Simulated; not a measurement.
**ZrAl₃: what symmetry allows forces and stress to be**

```
CELL_PARAMETERS angstrom
-1.96391 1.96781 4.33199
1.96391 -1.96781 4.33199
1.96391 1.96781 -4.33199
ATOMIC_POSITIONS crystal
Zr 0.01053 0.00000 0.01053
Al 0.45795 0.50000 0.95795
Al 0.74759 0.23183 0.51576
Al 0.28393 0.76817 0.51576
```

Method: DFT PBE, scalar-relativistic, plane waves, PAW.

Cutoff 420 eV; k points 14×14×14 on the computed 4-atom cell (Γ-centred); Gaussian smearing, width 0.10 eV; no spin polarisation.

This distorted cell has space group Imm2, with 4 operations.

Task: Without a calculation: in which directions can each atom feel a force?

Result: A force must be left unchanged by every operation that keeps its atom in place, so it lies in the space that those operations leave fixed. Atoms that the group maps onto each other feel forces of one size.
```
atom site symmetry operations at the site equivalent to atom allowed force (Cartesian)
 Zr1            mm2                       4                   1                   along (0.00, 1.00, 0.00)
 Al2            mm2                       4                   2                   along (0.00, 1.00, 0.00)
 Al3            m..                       2                   3  in the plane normal to (1.00, 0.00, 0.00)
 Al4            m..                       2                   3  in the plane normal to (1.00, 0.00, 0.00)
```

That leaves 4 independent force components of 12, tied by 1 condition that the forces sum to zero, so 3 remain. A relaxation in this cell that keeps the symmetry moves the atoms in these directions alone.

Task: And the stress tensor?

Result: It must be invariant under the point group, which leaves 3 independent components: yz, xz, xy vanish.

Task: Do the computed values obey this?

Result: Yes. Forces (eV/Å):
```
Zr1  0.000 -1.449  0.000
Al2  0.000  1.800  0.000
Al3  0.000 -0.176  1.181
Al4  0.000 -0.176 -1.181
```

Stress (GPa, compression positive, xx yy zz yz xz xy): 5.43 7.32 11.58 0.00 0.00 0.00. The program imposes the same operations on density, forces and stress, so this confirms the analysis and is no independent test of the calculation.

Cost: the PBE single point behind this (4 atoms in its input) took 80 s of wall time on one thread (processor not recorded). The command was `dft run input.yaml --threads 1 --pin off --max-ram 1331MiB --backend cpu --events-out ev --progress --plain --runs-dir out`. The program was a development build.
